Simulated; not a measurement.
**CrGa₄: do energies and stresses tell the same story?**

The calculation used DFT PBE, scalar-relativistic, plane waves, PAW.

Settings: cutoff 420 eV, Γ-centred mesh 10×10×10 on the computed 5-atom cell, Gaussian smearing of 0.10 eV; no spin polarisation.

Relaxed cell: Im-3m, a = 5.664 Å, b = 5.664 Å, c = 5.664 Å, α = 90.00°, β = 90.00°, γ = 90.00°, 5 atoms in the primitive cell. Whether it is the stable form of this composition wasn't checked.

Energies at zero smearing and pressures from the stress tensor, at volumes with shape and atoms relaxed:
```
V (Å³/atom) E − E(first) (meV/atom) P (GPa)
     15.990                     0.00    15.11
     16.535                   -43.07    10.34
     17.081                   -71.21     6.31
     17.626                   -86.73     2.91
     18.171                   -91.60     0.03
     18.716                   -87.48    -2.39
     19.261                   -75.77    -4.43
     19.988                   -50.42    -6.66
```

Question: Check P = −dE/dV between neighbouring volumes, and get the bulk modulus from the pressures alone.

Answer: With 1 eV/Å³ = 160.2 GPa:
| middle V (Å³/atom) | −ΔE/ΔV (GPa) | mean P (GPa) |
| --- | --- | --- |
| 16.263 | 12.658 | 12.726 |
| 16.808 | 8.270 | 8.326 |
| 17.353 | 4.563 | 4.610 |
| 17.898 | 1.431 | 1.472 |
| 18.443 | -1.211 | -1.178 |
| 18.988 | -3.440 | -3.412 |
| 19.624 | -5.588 | -5.545 |

The two differ by 0.07 GPa at most. The mean of two end pressures misses the average over a step by about ΔV² P″/12, up to 0.07 GPa here; with that taken off 0.00 GPa remains. Around V = 18.171 Å³/atom, the two neighbours give B = −V ΔP/ΔV = 18.171 × 5.30 / 1.090 = 88.3 GPa, against B0 = 87.6 GPa from the Birch–Murnaghan fit of the energies.

A ferromagnetic start lost its moments in a first run, so spin was left out; other magnetic orders weren't tried.

Cost: 9 runs of about 3 core-minutes in all, on Arm Neoverse V1 (shared hosts).